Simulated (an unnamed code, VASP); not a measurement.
## One calculation of TiPt, two programs

Contents of INCAR:

```
SYSTEM = TiPt
ALGO = Normal ; EDIFF = 1E-7
ENCUT = 520 ; GGA = PE
ISIF = 2 ; ISMEAR = -1
LASPH = .True. ; LCHARG = .False.
LREAL = .False. ; LWAVE = .False.
NBANDS = 18 ; NELM = 100
PREC = Accurate ; SIGMA = 0.05
```

The input KPOINTS:

```
k-points
0
Gamma
  10 10 10
  0 0 0
```

The input POSCAR:

```
TiPt
1.0
    3.1920000000      0.0319200000      0.0319200000
    0.0319200000      3.1920000000      0.0319200000
    0.0319200000      0.0319200000      3.1920000000
Ti Pt
1 1
Direct
    0.5000000000      0.5000000000      0.5000000000
    0.0000000000      0.0000000000      0.0000000000
```

Input for the unnamed code:

```yaml
crystal:
  lattice:
    - [3.192, 0.03192, 0.03192]
    - [0.03192, 3.192, 0.03192]
    - [0.03192, 0.03192, 3.192]
  atoms:
    - { symbol: Ti, position: [0.5, 0.5, 0.5] }
    - { symbol: Pt, position: [0.0, 0.0, 0.0] }
kpoints:
  mp_grid: { grid: [10, 10, 10] }
scf:
  occupations: { method: fermi_dirac, width: 0.05 }
hamiltonian:
  xc: pbe
  pseudopotentials: { kind: all_electron, lapw: { basis_error: 0.0005 } }
output:
  forces: true
  stress: true
  eigenvalues: true
```

Change from the starting cell: equal xy, yz and zx shear strains of +2 %.

Alike in both runs: task single point; functional PBE; k mesh 10 × 10 × 10; occupations fermi-dirac, width 0.05 eV; no spin polarisation.

|  | VASP | unnamed code |
| --- | --- | --- |
| version | VASP 6.6.1 | unnamed code |
| potentials or method | VASP PAW PBE potentials, release 64 (Ti_sv, Pt) | all-electron LAPW, scalar-relativistic |
| plane-wave cutoff (eV) | 520 | see its input |

The unnamed code gave:

* pressure (GPa): -1.8
* largest component of the traceless stress (GPa): 0.91

Task: Estimate VASP's values.

Result: Pressure (GPa): -2.0; largest component of the traceless stress (GPa): 0.91.

The unnamed code ran all-electron here, so the differences hold the error of VASP's frozen core and of both bases.

Spin-orbit coupling is left out, which matters for the levels of Pt.

Run times:

|  | unnamed code | VASP |
| --- | --- | --- |
| wall time | 36 s | not given |
| run on | 1 thread | 1 core |
| processor | Intel Xeon Platinum 8375C (Ice Lake) | Intel Xeon Platinum 8259CL (Skylake/Cascade Lake) |
| launch command | `dft run input.yaml --threads 1 --pin off --max-ram 2048MiB --backend cpu --events-out ev --progress --plain --runs-dir out` | `mpirun -np 1 vasp_std > vasp.out` |

Each time is that of a single run on a host shared with other jobs, which can slow it. A time includes anything else that the run computed. The unnamed code was a development build. These times show the scale of the cost.
